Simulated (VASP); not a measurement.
EuSe under changes of volume

One of the cells (30.255 Å³/atom); the others are scaled copies at fixed shape and fractional positions:

```xyz
2
Lattice="0.0000 3.1160 3.1160 3.1160 0.0000 3.1160 3.1160 3.1160 0.0000" Properties=species:S:1:pos:R:3 pbc="T T T"
Eu    0.0000    0.0000    0.0000
Se    3.1160    3.1160    3.1160
```

* Program: VASP 6.6.1
* Functional: PBE
* Potentials or basis: VASP PAW PBE potentials, release 64 (Eu, Se)
* Cutoff: 520 eV
* k mesh: 8 × 8 × 8
* Occupations: fermi-dirac, width 0.05 eV
* Spin: collinear spin, ferromagnetic start
* Starting moments: [7.0, 0.0] μB

```csv
volume (Å³/atom),energy over the lowest point (meV/atom),pressure (GPa),moment (μB per cell)
27.882,1.19,0.7,6.97
28.475,0.00,-0.2,6.98
29.068,?,?,?
30.255,15.13,-2.5,6.99
30.848,25.37,-3.1,6.99
31.441,37.73,-3.7,7.00
```

What does the run at 29.068 Å³/atom give?

Energy over the lowest point 2.15 meV/atom; pressure -1.1 GPa; moment 6.98 μB per cell.

Worked out: A Birch-Murnaghan fit of order 3 (a polynomial in V^(-2/3)) to the other rows has its minimum at 28.38 Å³/atom with B0 = V·E''(V) = 44 GPa and B' = 4.3. It gives 2.15 meV/atom at 29.068 Å³/atom, against the run's 2.15, and -dE/dV = -1.0 GPa, against -1.1. A straight line through the other rows of the moment, of slope 0.00717 μB per Å³/atom, gives 6.98 μB, against the run's 6.98.

Energies are extrapolated to zero smearing.

Caveats: a cell with one magnetic atom can't hold antiferromagnetic order, which such compounds often take; without U or exact exchange the f levels are misplaced, which can close gaps and shift moments and volumes.

Timing: 6 timed runs behind this (PBE equation of state; inputs of 2 atoms) took 58 s to 2.8 min of wall time each (median 1.9 min), on one MPI rank of Intel Xeon Platinum 8559C (Emerald Rapids). Launch command: `mpirun -np 1 vasp_std > vasp.out`. The hosts were shared with other jobs.
